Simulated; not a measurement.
CdCl2: eigenvalues along the path

```xyz
3
Lattice="1.9267 1.1124 5.8192 -1.9267 1.1124 5.8192 0.0000 -2.2248 5.8192" Properties=species:S:1:pos:R:3 pbc="T T T"
Cd    0.0000    0.0000    0.0000
Cl    0.0000    0.0000   13.0932
Cl    0.0000    0.0000    4.3644
```

Atoms are numbered in the order listed.

The cell is COD entry 1011332, as deposited and not checked against the literature; nothing was relaxed. It is an old determination, and later ones may differ.

The calculation used DFT, PBEsol, all-electron LAPW, scalar-relativistic.

Sampling and basis: a Γ-centred 8×8×8 k mesh, Fermi–Dirac smearing of 0.02 eV, basis error target 1 meV/atom, no spin polarisation.

Path points, in fractions of the reciprocal vectors: Γ (0.000, 0.000, 0.000), T (0.500, 0.500, 0.500), H2 (0.809, 0.191, 0.500), H0 (0.500, -0.191, 0.191), L (0.500, 0.000, 0.000), S0 (0.346, -0.346, 0.000), S2 (0.654, 0.000, 0.346), F (0.500, 0.000, 0.500). Levels in eV from the valence-band top; bands 13 to 28, counted from the lowest band of the run. The gap is 3.26 eV, indirect from F (0.5, 0, 0.5) to Γ.

```
# k(1/Å) point b13 b14 b15 b16 b17 b18 b19 b20 b21 b22 b23 b24 b25 b26 b27 b28
0.000 Γ -13.74 -13.00 -6.54 -6.54 -6.39 -6.13 -6.13 -3.10 -0.64 -0.64 -0.23 -0.23 -0.21 3.26 5.97 8.88
0.039 - -13.74 -13.00 -6.54 -6.54 -6.39 -6.13 -6.13 -3.09 -0.64 -0.64 -0.23 -0.23 -0.22 3.28 5.97 8.88
0.077 - -13.73 -13.01 -6.54 -6.54 -6.38 -6.13 -6.13 -3.08 -0.65 -0.65 -0.27 -0.22 -0.22 3.32 5.98 8.89
0.116 - -13.72 -13.02 -6.54 -6.54 -6.38 -6.13 -6.13 -3.05 -0.66 -0.66 -0.33 -0.21 -0.21 3.39 5.99 8.91
0.154 - -13.71 -13.04 -6.54 -6.54 -6.37 -6.13 -6.13 -3.02 -0.67 -0.67 -0.42 -0.20 -0.20 3.49 6.00 8.93
0.193 - -13.70 -13.05 -6.54 -6.54 -6.37 -6.13 -6.13 -2.98 -0.69 -0.69 -0.53 -0.19 -0.19 3.60 6.01 8.96
0.231 - -13.68 -13.07 -6.54 -6.54 -6.36 -6.13 -6.13 -2.93 -0.70 -0.70 -0.64 -0.17 -0.17 3.72 6.02 8.99
0.270 - -13.66 -13.10 -6.53 -6.53 -6.35 -6.13 -6.13 -2.87 -0.76 -0.72 -0.72 -0.16 -0.16 3.84 6.02 9.02
0.308 - -13.64 -13.12 -6.53 -6.53 -6.35 -6.13 -6.13 -2.81 -0.89 -0.73 -0.73 -0.14 -0.14 3.97 6.03 9.06
0.347 - -13.62 -13.15 -6.53 -6.53 -6.34 -6.13 -6.13 -2.75 -1.01 -0.75 -0.75 -0.13 -0.13 4.09 6.04 9.10
0.386 - -13.60 -13.17 -6.53 -6.53 -6.34 -6.13 -6.13 -2.68 -1.13 -0.76 -0.76 -0.12 -0.12 4.20 6.04 9.13
0.424 - -13.58 -13.19 -6.53 -6.53 -6.33 -6.13 -6.13 -2.61 -1.23 -0.77 -0.77 -0.11 -0.11 4.29 6.04 9.16
0.463 - -13.57 -13.21 -6.53 -6.53 -6.33 -6.13 -6.13 -2.56 -1.32 -0.78 -0.78 -0.11 -0.11 4.36 6.03 9.18
0.501 - -13.55 -13.22 -6.53 -6.53 -6.33 -6.13 -6.13 -2.52 -1.37 -0.78 -0.78 -0.10 -0.10 4.41 6.03 9.19
0.540 T -13.55 -13.23 -6.53 -6.53 -6.33 -6.13 -6.13 -2.51 -1.39 -0.78 -0.78 -0.10 -0.10 4.43 6.03 9.20
0.612 - -13.55 -13.23 -6.53 -6.53 -6.32 -6.13 -6.13 -2.53 -1.38 -0.80 -0.79 -0.13 -0.10 4.45 6.09 9.14
0.684 - -13.53 -13.22 -6.52 -6.52 -6.31 -6.13 -6.13 -2.58 -1.36 -0.84 -0.83 -0.22 -0.11 4.50 6.24 9.00
0.756 - -13.50 -13.22 -6.51 -6.51 -6.30 -6.14 -6.13 -2.66 -1.33 -0.90 -0.90 -0.33 -0.12 4.58 6.48 8.80
0.828 - -13.46 -13.21 -6.49 -6.48 -6.28 -6.15 -6.13 -2.76 -1.33 -0.98 -0.98 -0.45 -0.14 4.66 6.78 8.60
0.900 - -13.42 -13.20 -6.47 -6.46 -6.25 -6.16 -6.12 -2.88 -1.43 -1.06 -0.99 -0.54 -0.17 4.74 7.10 8.41
0.972 - -13.37 -13.19 -6.45 -6.42 -6.23 -6.16 -6.12 -3.01 -1.61 -1.15 -0.94 -0.63 -0.20 4.79 7.42 8.26
1.044 - -13.32 -13.17 -6.44 -6.39 -6.21 -6.17 -6.10 -3.13 -1.82 -1.25 -0.87 -0.71 -0.23 4.82 7.70 8.15
1.116 - -13.27 -13.16 -6.42 -6.35 -6.19 -6.17 -6.09 -3.23 -2.03 -1.37 -0.88 -0.71 -0.26 4.83 7.85 8.07
1.188 - -13.22 -13.15 -6.41 -6.32 -6.18 -6.17 -6.07 -3.32 -2.21 -1.49 -0.97 -0.65 -0.28 4.83 7.88 8.03
1.260 - -13.18 -13.14 -6.39 -6.30 -6.16 -6.16 -6.05 -3.38 -2.35 -1.62 -1.09 -0.59 -0.30 4.85 7.83 8.01
1.332 - -13.15 -13.13 -6.37 -6.28 -6.15 -6.15 -6.05 -3.42 -2.45 -1.75 -1.23 -0.54 -0.31 4.87 7.79 8.02
1.404 - -13.12 -13.12 -6.35 -6.27 -6.14 -6.13 -6.05 -3.43 -2.50 -1.86 -1.37 -0.50 -0.32 4.92 7.77 8.06
1.475 - -13.11 -13.10 -6.32 -6.26 -6.14 -6.12 -6.06 -3.42 -2.49 -1.96 -1.53 -0.49 -0.34 4.97 7.79 8.12
1.547 H2 -13.10 -13.10 -6.29 -6.26 -6.13 -6.11 -6.08 -3.40 -2.44 -2.04 -1.68 -0.49 -0.35 5.04 7.85 8.20
1.575 - -13.10 -13.09 -6.29 -6.27 -6.13 -6.11 -6.08 -3.39 -2.43 -2.05 -1.70 -0.49 -0.36 5.04 7.86 8.21
1.602 - -13.10 -13.09 -6.29 -6.27 -6.13 -6.11 -6.08 -3.39 -2.41 -2.07 -1.70 -0.49 -0.36 5.05 7.88 8.21
1.630 - -13.10 -13.09 -6.29 -6.27 -6.13 -6.11 -6.08 -3.38 -2.39 -2.10 -1.70 -0.49 -0.37 5.05 7.90 8.21
1.658 - -13.10 -13.09 -6.28 -6.27 -6.13 -6.12 -6.08 -3.38 -2.37 -2.14 -1.69 -0.49 -0.37 5.06 7.92 8.19
1.685 - -13.10 -13.09 -6.28 -6.27 -6.13 -6.12 -6.08 -3.38 -2.35 -2.18 -1.69 -0.49 -0.37 5.06 7.95 8.18
1.713 - -13.10 -13.09 -6.28 -6.27 -6.13 -6.12 -6.08 -3.38 -2.32 -2.21 -1.68 -0.49 -0.38 5.06 7.96 8.17
1.740 - -13.10 -13.09 -6.28 -6.27 -6.13 -6.12 -6.08 -3.37 -2.31 -2.23 -1.68 -0.49 -0.38 5.06 7.97 8.16
1.768 - -13.10 -13.09 -6.28 -6.27 -6.13 -6.12 -6.08 -3.38 -2.32 -2.21 -1.68 -0.49 -0.38 5.06 7.96 8.17
1.795 - -13.10 -13.09 -6.28 -6.27 -6.13 -6.12 -6.08 -3.38 -2.35 -2.18 -1.69 -0.49 -0.37 5.06 7.95 8.18
1.823 - -13.10 -13.09 -6.28 -6.27 -6.13 -6.12 -6.08 -3.38 -2.37 -2.14 -1.69 -0.49 -0.37 5.06 7.92 8.19
1.850 - -13.10 -13.09 -6.29 -6.27 -6.13 -6.11 -6.08 -3.38 -2.39 -2.10 -1.70 -0.49 -0.37 5.05 7.90 8.21
1.878 - -13.10 -13.09 -6.29 -6.27 -6.13 -6.11 -6.08 -3.39 -2.41 -2.07 -1.70 -0.49 -0.36 5.05 7.88 8.21
1.905 - -13.10 -13.09 -6.29 -6.27 -6.13 -6.11 -6.08 -3.39 -2.43 -2.05 -1.70 -0.49 -0.36 5.04 7.86 8.21
1.933 H0 -13.10 -13.10 -6.29 -6.26 -6.13 -6.11 -6.08 -3.40 -2.44 -2.04 -1.68 -0.49 -0.35 5.04 7.85 8.20
1.977 - -13.10 -13.10 -6.28 -6.27 -6.13 -6.12 -6.08 -3.37 -2.39 -2.06 -1.78 -0.50 -0.37 5.07 7.90 8.27
2.022 - -13.10 -13.10 -6.28 -6.27 -6.13 -6.12 -6.08 -3.35 -2.33 -2.07 -1.86 -0.51 -0.38 5.11 7.95 8.35
2.066 - -13.10 -13.09 -6.30 -6.26 -6.14 -6.11 -6.07 -3.32 -2.27 -2.07 -1.94 -0.51 -0.40 5.13 8.00 8.45
2.111 - -13.11 -13.09 -6.31 -6.26 -6.15 -6.10 -6.06 -3.29 -2.23 -2.05 -1.98 -0.52 -0.42 5.14 8.04 8.56
2.155 - -13.12 -13.09 -6.33 -6.27 -6.16 -6.09 -6.04 -3.27 -2.25 -2.01 -1.96 -0.53 -0.44 5.14 8.05 8.68
2.200 - -13.13 -13.09 -6.35 -6.28 -6.17 -6.07 -6.03 -3.25 -2.30 -1.95 -1.90 -0.52 -0.47 5.13 8.02 8.81
2.244 - -13.14 -13.09 -6.37 -6.30 -6.17 -6.06 -6.01 -3.24 -2.36 -1.88 -1.83 -0.52 -0.50 5.10 7.93 8.92
2.289 - -13.15 -13.09 -6.39 -6.32 -6.17 -6.05 -6.00 -3.22 -2.43 -1.81 -1.77 -0.53 -0.50 5.05 7.80 8.89
2.333 - -13.15 -13.09 -6.40 -6.34 -6.17 -6.04 -5.99 -3.21 -2.48 -1.72 -1.71 -0.57 -0.48 5.00 7.65 8.90
2.378 - -13.16 -13.08 -6.41 -6.36 -6.18 -6.03 -5.98 -3.21 -2.53 -1.67 -1.64 -0.60 -0.45 4.95 7.50 8.92
2.422 - -13.17 -13.08 -6.42 -6.37 -6.18 -6.02 -5.97 -3.20 -2.56 -1.63 -1.56 -0.64 -0.42 4.91 7.37 8.94
2.467 - -13.17 -13.08 -6.43 -6.38 -6.18 -6.01 -5.97 -3.20 -2.59 -1.61 -1.49 -0.67 -0.40 4.87 7.27 8.96
2.511 - -13.18 -13.08 -6.44 -6.39 -6.18 -6.01 -5.96 -3.20 -2.61 -1.60 -1.45 -0.70 -0.38 4.84 7.21 8.97
2.556 L -13.18 -13.08 -6.44 -6.39 -6.18 -6.01 -5.96 -3.20 -2.61 -1.59 -1.43 -0.71 -0.38 4.83 7.19 8.97
2.624 - -13.19 -13.08 -6.44 -6.39 -6.18 -6.01 -5.97 -3.19 -2.59 -1.60 -1.42 -0.69 -0.38 4.84 7.19 8.98
2.693 - -13.22 -13.07 -6.44 -6.38 -6.18 -6.02 -5.99 -3.17 -2.53 -1.63 -1.39 -0.63 -0.37 4.85 7.19 8.99
2.761 - -13.26 -13.06 -6.44 -6.38 -6.18 -6.04 -6.02 -3.13 -2.43 -1.65 -1.34 -0.56 -0.37 4.86 7.18 8.96
2.830 - -13.31 -13.05 -6.44 -6.37 -6.19 -6.06 -6.05 -3.09 -2.30 -1.65 -1.28 -0.48 -0.36 4.86 7.16 8.84
2.898 - -13.37 -13.04 -6.44 -6.38 -6.19 -6.11 -6.07 -3.05 -2.16 -1.60 -1.20 -0.41 -0.35 4.83 7.14 8.63
2.966 - -13.43 -13.03 -6.45 -6.39 -6.18 -6.16 -6.09 -3.02 -2.00 -1.49 -1.12 -0.34 -0.34 4.76 7.12 8.36
3.035 - -13.49 -13.02 -6.46 -6.40 -6.21 -6.17 -6.11 -3.01 -1.83 -1.33 -1.03 -0.32 -0.28 4.62 7.11 8.08
3.103 - -13.55 -13.02 -6.47 -6.42 -6.26 -6.16 -6.12 -3.02 -1.64 -1.13 -0.94 -0.31 -0.23 4.43 7.05 7.90
3.172 - -13.60 -13.01 -6.48 -6.45 -6.29 -6.15 -6.12 -3.03 -1.43 -0.93 -0.85 -0.29 -0.20 4.19 6.87 7.91
3.240 - -13.65 -13.01 -6.50 -6.48 -6.33 -6.14 -6.13 -3.05 -1.21 -0.78 -0.73 -0.27 -0.17 3.92 6.61 8.08
3.309 - -13.69 -13.01 -6.51 -6.50 -6.35 -6.14 -6.13 -3.07 -1.00 -0.72 -0.55 -0.26 -0.16 3.67 6.36 8.33
3.377 - -13.71 -13.00 -6.53 -6.52 -6.37 -6.13 -6.13 -3.08 -0.82 -0.68 -0.40 -0.24 -0.16 3.46 6.15 8.59
3.446 - -13.73 -13.00 -6.53 -6.53 -6.38 -6.13 -6.13 -3.09 -0.69 -0.65 -0.30 -0.23 -0.18 3.32 6.02 8.79
3.514 Γ -13.74 -13.00 -6.54 -6.54 -6.39 -6.13 -6.13 -3.10 -0.64 -0.64 -0.23 -0.23 -0.21 3.26 5.97 8.88
3.595 - -13.73 -13.00 -6.53 -6.53 -6.38 -6.13 -6.13 -3.09 -0.70 -0.65 -0.32 -0.24 -0.17 3.33 6.04 8.76
3.675 - -13.71 -13.00 -6.52 -6.51 -6.37 -6.13 -6.13 -3.08 -0.87 -0.71 -0.45 -0.26 -0.13 3.53 6.22 8.47
3.756 - -13.67 -13.01 -6.51 -6.48 -6.34 -6.14 -6.13 -3.06 -1.10 -0.85 -0.57 -0.32 -0.11 3.80 6.50 8.14
3.836 - -13.61 -13.01 -6.49 -6.45 -6.31 -6.15 -6.13 -3.04 -1.35 -1.07 -0.66 -0.39 -0.08 4.11 6.84 7.83
3.917 - -13.55 -13.01 -6.47 -6.40 -6.28 -6.16 -6.12 -3.03 -1.59 -1.32 -0.76 -0.49 -0.05 4.41 7.22 7.59
3.997 - -13.48 -13.02 -6.45 -6.36 -6.25 -6.16 -6.11 -3.02 -1.80 -1.57 -0.88 -0.61 -0.02 4.67 7.44 7.61
4.078 - -13.41 -13.03 -6.44 -6.32 -6.22 -6.15 -6.09 -3.02 -1.97 -1.79 -1.02 -0.72 -0.01 4.86 7.40 7.98
4.158 - -13.34 -13.03 -6.42 -6.29 -6.20 -6.14 -6.07 -3.05 -2.09 -1.97 -1.17 -0.81 -0.01 4.99 7.45 8.34
4.238 - -13.27 -13.04 -6.41 -6.28 -6.18 -6.12 -6.05 -3.10 -2.17 -2.08 -1.35 -0.86 -0.03 5.06 7.56 8.64
4.319 - -13.21 -13.05 -6.39 -6.27 -6.16 -6.11 -6.04 -3.16 -2.23 -2.13 -1.54 -0.87 -0.07 5.11 7.68 8.87
4.399 - -13.17 -13.07 -6.36 -6.26 -6.15 -6.11 -6.04 -3.22 -2.26 -2.11 -1.73 -0.82 -0.13 5.13 7.77 8.94
4.480 - -13.13 -13.08 -6.33 -6.25 -6.13 -6.12 -6.05 -3.28 -2.28 -2.02 -1.92 -0.74 -0.21 5.14 7.84 8.78
4.560 - -13.11 -13.09 -6.29 -6.26 -6.13 -6.12 -6.07 -3.33 -2.27 -2.12 -1.87 -0.62 -0.30 5.12 7.90 8.51
4.641 S0 -13.10 -13.09 -6.28 -6.27 -6.13 -6.12 -6.08 -3.37 -2.31 -2.23 -1.68 -0.49 -0.38 5.06 7.97 8.16
4.667 - -13.10 -13.09 -6.28 -6.27 -6.13 -6.12 -6.08 -3.37 -2.31 -2.22 -1.70 -0.50 -0.37 5.07 7.96 8.19
4.693 - -13.10 -13.09 -6.28 -6.27 -6.13 -6.12 -6.08 -3.37 -2.32 -2.19 -1.71 -0.50 -0.37 5.07 7.95 8.22
4.719 - -13.10 -13.09 -6.28 -6.27 -6.13 -6.12 -6.08 -3.37 -2.33 -2.16 -1.74 -0.50 -0.37 5.08 7.94 8.24
4.746 - -13.10 -13.09 -6.28 -6.27 -6.13 -6.12 -6.08 -3.37 -2.35 -2.13 -1.76 -0.50 -0.37 5.08 7.93 8.27
4.772 - -13.10 -13.09 -6.28 -6.27 -6.13 -6.12 -6.08 -3.37 -2.36 -2.10 -1.78 -0.50 -0.37 5.08 7.92 8.28
4.798 - -13.10 -13.10 -6.28 -6.27 -6.13 -6.12 -6.08 -3.36 -2.36 -2.08 -1.80 -0.50 -0.37 5.08 7.91 8.30
4.824 - -13.10 -13.10 -6.28 -6.27 -6.13 -6.12 -6.08 -3.36 -2.37 -2.07 -1.81 -0.50 -0.37 5.09 7.91 8.30
4.850 - -13.10 -13.10 -6.28 -6.27 -6.13 -6.12 -6.08 -3.36 -2.36 -2.08 -1.80 -0.50 -0.37 5.08 7.91 8.30
4.876 - -13.10 -13.09 -6.28 -6.27 -6.13 -6.12 -6.08 -3.37 -2.36 -2.10 -1.78 -0.50 -0.37 5.08 7.92 8.28
4.903 - -13.10 -13.09 -6.28 -6.27 -6.13 -6.12 -6.08 -3.37 -2.35 -2.13 -1.76 -0.50 -0.37 5.08 7.93 8.27
4.929 - -13.10 -13.09 -6.28 -6.27 -6.13 -6.12 -6.08 -3.37 -2.33 -2.16 -1.74 -0.50 -0.37 5.08 7.94 8.24
4.955 - -13.10 -13.09 -6.28 -6.27 -6.13 -6.12 -6.08 -3.37 -2.32 -2.19 -1.71 -0.50 -0.37 5.07 7.95 8.22
4.981 - -13.10 -13.09 -6.28 -6.27 -6.13 -6.12 -6.08 -3.37 -2.31 -2.22 -1.70 -0.50 -0.37 5.07 7.96 8.19
5.007 S2 -13.10 -13.09 -6.28 -6.27 -6.13 -6.12 -6.08 -3.37 -2.31 -2.23 -1.68 -0.49 -0.38 5.06 7.97 8.16
5.043 - -13.11 -13.09 -6.29 -6.27 -6.13 -6.11 -6.08 -3.39 -2.38 -2.19 -1.59 -0.43 -0.41 5.02 8.00 8.01
5.079 - -13.11 -13.09 -6.31 -6.27 -6.13 -6.10 -6.07 -3.41 -2.46 -2.15 -1.51 -0.43 -0.37 4.97 7.82 8.07
5.115 - -13.12 -13.09 -6.33 -6.28 -6.13 -6.09 -6.06 -3.43 -2.53 -2.11 -1.42 -0.44 -0.32 4.91 7.65 8.13
5.151 - -13.12 -13.09 -6.34 -6.29 -6.13 -6.08 -6.05 -3.44 -2.60 -2.06 -1.35 -0.45 -0.27 4.84 7.47 8.20
5.187 - -13.13 -13.09 -6.36 -6.30 -6.13 -6.07 -6.04 -3.45 -2.66 -2.00 -1.28 -0.43 -0.22 4.77 7.30 8.28
5.223 - -13.13 -13.09 -6.37 -6.32 -6.13 -6.06 -6.02 -3.46 -2.72 -1.95 -1.24 -0.41 -0.17 4.69 7.13 8.36
5.259 - -13.14 -13.10 -6.38 -6.33 -6.13 -6.05 -6.01 -3.47 -2.77 -1.89 -1.20 -0.37 -0.13 4.61 6.97 8.45
5.295 - -13.14 -13.10 -6.40 -6.35 -6.13 -6.04 -6.00 -3.48 -2.81 -1.83 -1.18 -0.32 -0.10 4.53 6.83 8.53
5.331 - -13.14 -13.10 -6.41 -6.36 -6.13 -6.03 -5.99 -3.49 -2.85 -1.78 -1.17 -0.26 -0.07 4.46 6.70 8.60
5.367 - -13.14 -13.10 -6.41 -6.37 -6.13 -6.02 -5.98 -3.49 -2.89 -1.74 -1.17 -0.21 -0.04 4.39 6.59 8.66
5.403 - -13.15 -13.11 -6.42 -6.38 -6.13 -6.01 -5.97 -3.50 -2.91 -1.70 -1.17 -0.16 -0.02 4.34 6.49 8.69
5.439 - -13.15 -13.11 -6.43 -6.39 -6.13 -6.01 -5.97 -3.50 -2.93 -1.67 -1.17 -0.13 -0.01 4.30 6.43 8.71
5.475 - -13.15 -13.11 -6.43 -6.39 -6.13 -6.01 -5.96 -3.50 -2.94 -1.65 -1.17 -0.10 0.00 4.27 6.39 8.72
5.511 F -13.15 -13.11 -6.43 -6.40 -6.13 -6.01 -5.96 -3.50 -2.94 -1.64 -1.17 -0.10 0.00 4.26 6.37 8.72
```

The run behind this (3 atoms in its input) took 27 s of wall time on one thread of Intel Xeon 6975P-C (Granite Rapids), with a peak memory of 0.51 GiB. The command was `dft run input.yaml --threads 1 --pin off --max-ram 4096MiB --backend cpu --events-out ev --progress --plain --runs-dir out`. The host was shared with other jobs. The program was a development build.
